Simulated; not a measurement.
A calculation with the unnamed code. Plane-wave DFT: an element X is put into a periodic supercell of the crystal below and the atoms relax. X is one of the candidates, and is told by the neutral defect's formation energy over the elements (uncorrected), its moments where the run had spin, and its relaxed neighbours, eight at most.

```
cell
1.0
     3.8911    0.0000    0.0000
     0.0000    3.8911    0.0000
     0.0000    0.0000    3.8911
Sr Ti O
1 1 3
Direct
  0.0000 0.0000 0.0000
  0.5000 0.5000 0.5000
  0.5000 0.0000 0.5000
  0.5000 0.5000 0.0000
  0.0000 0.5000 0.5000
```

- host atoms in supercell: 35
- functional: PBEsol
- wave cutoff: 420 eV
- k mesh: 3, 3, 3
- k shift: 0, 0, 0 mesh steps
- gaussian smearing: 0.02 eV
- start displacement: 0 angstrom
- electrons started on: no chosen atoms
- candidate elements: H, Li, N, Sc, Mn, Zr
- found formation energy: 0.014 eV
- found largest move from host sites: 0.091 angstrom

```tsv
supercell vector	supercell times a (host cell vectors)	supercell times b (host cell vectors)	supercell times c (host cell vectors)
A	-1	1	-1
B	2	1	0
C	0	-2	-1
```

| change element | change kind | change place a (host cell vectors) | change place b (host cell vectors) | change place c (host cell vectors) |
| --- | --- | --- | --- | --- |
| X | on Ti | 0.5 | -0.5 | -0.5 |

```
found neighbour element  found neighbour distance (angstrom)
                      O                                 2.03
                      O                                 2.03
                      O                                 2.03
                      O                                 2.03
                      O                                 2.03
                      O                                 2.03
```

**Question.** Which element is X?

**Answer.** Zr.

Caveats: the atoms kept the symmetry of the start, so a distorted state could lie lower; the supercell is small.

Cost: 4 timed runs behind this (inputs of 5 to 35 atoms) took 1.3 to 39 s of wall time each, on 8 threads of Arm Neoverse V2. For example: PBEsol cell relaxation (5 atoms), 2.6 s; PBEsol single point (35 atoms), 4.3 s; PBEsol relaxation (35 atoms), 39 s. Launch command: `dft run input.yaml --threads 8 --pin off --max-ram 16384MiB --backend cpu --events-out ev --progress --plain --runs-dir out`. Each time covers all that its run computed. The machines were shared, and the program was a development build.
